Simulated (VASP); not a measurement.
# CrB (Cmcm) in VASP: further runs, part 2 of 2

VASP 6.6.1.

## (3) Equation of state, PBEsol, collinear spin, ferromagnetic start, 8.81 Å³/atom

The input, INCAR:

```
SYSTEM = CrB
  PREC = Accurate
  ENCUT = 900
  EDIFF = 1E-8
  ISMEAR = 1
  SIGMA = 0.1
  LREAL = .False.
  LASPH = .True.
  NELM = 100
  ALGO = Normal
  ISIF = 2
  LWAVE = .False.
  LCHARG = .False.
  ISPIN = 2
  MAGMOM = 3 3 0 0
  LORBIT = 11
  LMAXMIX = 4
  GGA = PS
  ADDGRID = .False.
```

The input, KPOINTS:

```
Automatic mesh
0
Gamma
  15 15 14
  0 0 0
```

The input, POSCAR:

```
CrB
1.0
    1.4991989757     -3.9679035202      0.0000000000
    1.4991989757      3.9679035202      0.0000000000
    0.0000000000      0.0000000000      2.9610315910
Cr B
2 2
Direct
    0.1445000000      0.8555000000      0.2500000000
    0.8555000000      0.1445000000      0.7500000000
    0.4350000000      0.5650000000      0.2500000000
    0.5650000000      0.4350000000      0.7500000000
```

Potentials or basis: VASP PAW PBE potentials, release 64 (Cr_pv, B).

Command:

```bash
$ cat potpaw_PBE.64/Cr_pv/POTCAR potpaw_PBE.64/B/POTCAR > POTCAR
$ mpirun -np 1 vasp_std > vasp.out
```

It converged, with:

```yaml
Free_energy: -36.6769 eV
Pressure: -21.6 GPa
Largest_force: 0.119 eV/Å
Band_gap_on_the_k_mesh: none (metal or under the smearing width)
Net_moment: 0.00 μB per cell
Valence_electrons_inside_the_program's_atomic_spheres: Cr 11.02; B 1.92
```

Caveat: the starting moments collapsed, and a magnetic state may lie lower; the PAW data sets were made with another functional, which shifts forces and pressure a little.

## (4) Equation of state, PBEsol, collinear spin, ferromagnetic start, 8.29 Å³/atom

INCAR, as its differences from that of step 3:

```diff
@@ -2,4 +2,4 @@
   PREC = Accurate
-  ENCUT = 900
-  EDIFF = 1E-8
+  ENCUT = 550
+  EDIFF = 1E-7
   ISMEAR = 1
```

The input, KPOINTS:

```
Automatic mesh
0
Gamma
  10 10 10
  0 0 0
```

The input, POSCAR:

```
CrB
1.0
    1.4695040252     -3.8893104177      0.0000000000
    1.4695040252      3.8893104177      0.0000000000
    0.0000000000      0.0000000000      2.9023818134
Cr B
2 2
Direct
    0.1445000000      0.8555000000      0.2500000000
    0.8555000000      0.1445000000      0.7500000000
    0.4350000000      0.5650000000      0.2500000000
    0.5650000000      0.4350000000      0.7500000000
```

Command:

```bash
$ cat potpaw_PBE.64/Cr_pv/POTCAR potpaw_PBE.64/B/POTCAR > POTCAR
$ mpirun -np 1 vasp_std > vasp.out
```

The run converged, but some of its settings lie outside the range that counts as converged, so its numbers aren't taken as properties of the crystal.

What came out:

| Quantity | Value |
| --- | --- |
| Free energy | -36.8522 eV |
| Pressure | -5.7 GPa |
| Largest force | 0.079 eV/Å |
| Band gap on the k mesh | none (metal or under the smearing width) |
| Net moment | 0.00 μB per cell |
| Valence electrons inside the program's atomic spheres | Cr 11.16; B 1.99 |

Caveat: the starting moments collapsed, and a magnetic state may lie lower; the PAW data sets were made with another functional, which shifts forces and pressure a little.

## (5) Equation of state, PBEsol, collinear spin, ferromagnetic start, 8.81 Å³/atom

INCAR is that of step 4.

KPOINTS is that of step 4.

The input, POSCAR:

```
CrB
1.0
    1.4991989757     -3.9679035202      0.0000000000
    1.4991989757      3.9679035202      0.0000000000
    0.0000000000      0.0000000000      2.9610315910
Cr B
2 2
Direct
    0.1445000000      0.8555000000      0.2500000000
    0.8555000000      0.1445000000      0.7500000000
    0.4350000000      0.5650000000      0.2500000000
    0.5650000000      0.4350000000      0.7500000000
```

Command:

```bash
$ cat potpaw_PBE.64/Cr_pv/POTCAR potpaw_PBE.64/B/POTCAR > POTCAR
$ mpirun -np 1 vasp_std > vasp.out
```

The run converged, but some of its settings lie outside the range that counts as converged, so its numbers aren't taken as properties of the crystal.

Results:

```yaml
Free_energy: -36.6730 eV
Pressure: -21.6 GPa
Largest_force: 0.118 eV/Å
Band_gap_on_the_k_mesh: none (metal or under the smearing width)
Net_moment: 0.00 μB per cell
Valence_electrons_inside_the_program's_atomic_spheres: Cr 11.02; B 1.92
```

Caveat: the starting moments collapsed, and a magnetic state may lie lower; the PAW data sets were made with another functional, which shifts forces and pressure a little.

## (6) Equation of state, PBEsol, collinear spin, ferromagnetic start, 8.29 Å³/atom

INCAR is that of step 5.

The input, KPOINTS:

```
Automatic mesh
0
Gamma
  12 12 12
  0 0 0
```

The input, POSCAR:

```
CrB
1.0
    1.4695040252     -3.8893104177      0.0000000000
    1.4695040252      3.8893104177      0.0000000000
    0.0000000000      0.0000000000      2.9023818134
Cr B
2 2
Direct
    0.1445000000      0.8555000000      0.2500000000
    0.8555000000      0.1445000000      0.7500000000
    0.4350000000      0.5650000000      0.2500000000
    0.5650000000      0.4350000000      0.7500000000
```

Potentials or basis: VASP PAW PBE potentials, release 64 (Cr_pv, B).

Command:

```bash
$ cat potpaw_PBE.64/Cr_pv/POTCAR potpaw_PBE.64/B/POTCAR > POTCAR
$ mpirun -np 1 vasp_std > vasp.out
```

Hardware: 1 thread of Intel Xeon Platinum 8488C (Sapphire Rapids), shared host.

The run converged, but some of its settings lie outside the range that counts as converged, so its numbers aren't taken as properties of the crystal.

Results:

| Item | Value |
| --- | --- |
| Free energy | -36.8506 eV |
| Pressure | -5.6 GPa |
| Largest force | 0.084 eV/Å |
| Band gap on the k mesh | none (metal or under the smearing width) |
| Net moment | 0.00 μB per cell |
| Valence electrons inside the program's atomic spheres | Cr 11.16; B 1.99 |

Caveat: the starting moments collapsed, and a magnetic state may lie lower; the PAW data sets were made with another functional, which shifts forces and pressure a little.

## (7) Equation of state, PBEsol, collinear spin, ferromagnetic start, 8.81 Å³/atom

INCAR is that of step 6.

KPOINTS is that of step 6.

The input, POSCAR:

```
CrB
1.0
    1.4991989757     -3.9679035202      0.0000000000
    1.4991989757      3.9679035202      0.0000000000
    0.0000000000      0.0000000000      2.9610315910
Cr B
2 2
Direct
    0.1445000000      0.8555000000      0.2500000000
    0.8555000000      0.1445000000      0.7500000000
    0.4350000000      0.5650000000      0.2500000000
    0.5650000000      0.4350000000      0.7500000000
```

Command:

```bash
$ cat potpaw_PBE.64/Cr_pv/POTCAR potpaw_PBE.64/B/POTCAR > POTCAR
$ mpirun -np 1 vasp_std > vasp.out
```

Hardware: 1 thread of Intel Xeon Platinum 8488C (Sapphire Rapids), shared host.

The run converged, but some of its settings lie outside the range that counts as converged, so its numbers aren't taken as properties of the crystal.

Results:

- Free energy: -36.6717 eV
- Pressure: -21.6 GPa
- Largest force: 0.126 eV/Å
- Band gap on the k mesh: none (metal or under the smearing width)
- Net moment: 0.00 μB per cell
- Valence electrons inside the program's atomic spheres: Cr 11.02; B 1.92

Caveat: the starting moments collapsed, and a magnetic state may lie lower; the PAW data sets were made with another functional, which shifts forces and pressure a little.

## (8) Equation of state, PBEsol, collinear spin, ferromagnetic start, 8.29 Å³/atom

INCAR, as its differences from that of step 7:

```diff
@@ -2,3 +2,3 @@
   PREC = Accurate
-  ENCUT = 550
+  ENCUT = 700
   EDIFF = 1E-7
```

KPOINTS is that of step 7.

The input, POSCAR:

```
CrB
1.0
    1.4695040252     -3.8893104177      0.0000000000
    1.4695040252      3.8893104177      0.0000000000
    0.0000000000      0.0000000000      2.9023818134
Cr B
2 2
Direct
    0.1445000000      0.8555000000      0.2500000000
    0.8555000000      0.1445000000      0.7500000000
    0.4350000000      0.5650000000      0.2500000000
    0.5650000000      0.4350000000      0.7500000000
```

Command:

```bash
$ cat potpaw_PBE.64/Cr_pv/POTCAR potpaw_PBE.64/B/POTCAR > POTCAR
$ mpirun -np 1 vasp_std > vasp.out
```

The run converged, but some of its settings lie outside the range that counts as converged, so its numbers aren't taken as properties of the crystal.

What came out:

- Free energy: -36.8543 eV
- Pressure: -5.7 GPa
- Largest force: 0.084 eV/Å
- Band gap on the k mesh: none (metal or under the smearing width)
- Net moment: 0.00 μB per cell
- Valence electrons inside the program's atomic spheres: Cr 11.16; B 1.99

Caveat: the starting moments collapsed, and a magnetic state may lie lower; the PAW data sets were made with another functional, which shifts forces and pressure a little.

## (9) Equation of state, PBEsol, collinear spin, ferromagnetic start, 8.29 Å³/atom

INCAR, as its differences from that of step 8:

```diff
@@ -2,3 +2,3 @@
   PREC = Accurate
-  ENCUT = 700
+  ENCUT = 550
   EDIFF = 1E-7
```

The input, KPOINTS:

```
Automatic mesh
0
Gamma
  15 15 14
  0 0 0
```

POSCAR is that of step 8.

Potentials or basis: VASP PAW PBE potentials, release 64 (Cr_pv, B).

Command:

```bash
$ cat potpaw_PBE.64/Cr_pv/POTCAR potpaw_PBE.64/B/POTCAR > POTCAR
$ mpirun -np 1 vasp_std > vasp.out
```

Hardware: 1 thread of Intel Xeon Platinum 8488C (Sapphire Rapids), shared host.

These settings aren't checked as converged: the numbers below hold their error.

Results:

- Free energy: -36.8513 eV
- Pressure: -5.6 GPa
- Largest force: 0.079 eV/Å
- Band gap on the k mesh: none (metal or under the smearing width)
- Net moment: 0.00 μB per cell
- Valence electrons inside the program's atomic spheres: Cr 11.16; B 1.99

Caveat: the starting moments collapsed, and a magnetic state may lie lower; the PAW data sets were made with another functional, which shifts forces and pressure a little.

## (10) Equation of state, PBEsol, collinear spin, ferromagnetic start, 8.81 Å³/atom

INCAR is that of step 9.

KPOINTS is that of step 9.

The input, POSCAR:

```
CrB
1.0
    1.4991989757     -3.9679035202      0.0000000000
    1.4991989757      3.9679035202      0.0000000000
    0.0000000000      0.0000000000      2.9610315910
Cr B
2 2
Direct
    0.1445000000      0.8555000000      0.2500000000
    0.8555000000      0.1445000000      0.7500000000
    0.4350000000      0.5650000000      0.2500000000
    0.5650000000      0.4350000000      0.7500000000
```

Command:

```bash
$ cat potpaw_PBE.64/Cr_pv/POTCAR potpaw_PBE.64/B/POTCAR > POTCAR
$ mpirun -np 1 vasp_std > vasp.out
```

Hardware: 1 thread of Intel Xeon Platinum 8488C (Sapphire Rapids), shared host.

The run converged, but some of its settings lie outside the range that counts as converged, so its numbers aren't taken as properties of the crystal.

Results:

| Quantity | Value |
| --- | --- |
| Free energy | -36.6723 eV |
| Pressure | -21.6 GPa |
| Largest force | 0.118 eV/Å |
| Band gap on the k mesh | none (metal or under the smearing width) |
| Net moment | 0.00 μB per cell |
| Valence electrons inside the program's atomic spheres | Cr 11.02; B 1.92 |

Caveat: the starting moments collapsed, and a magnetic state may lie lower; the PAW data sets were made with another functional, which shifts forces and pressure a little.
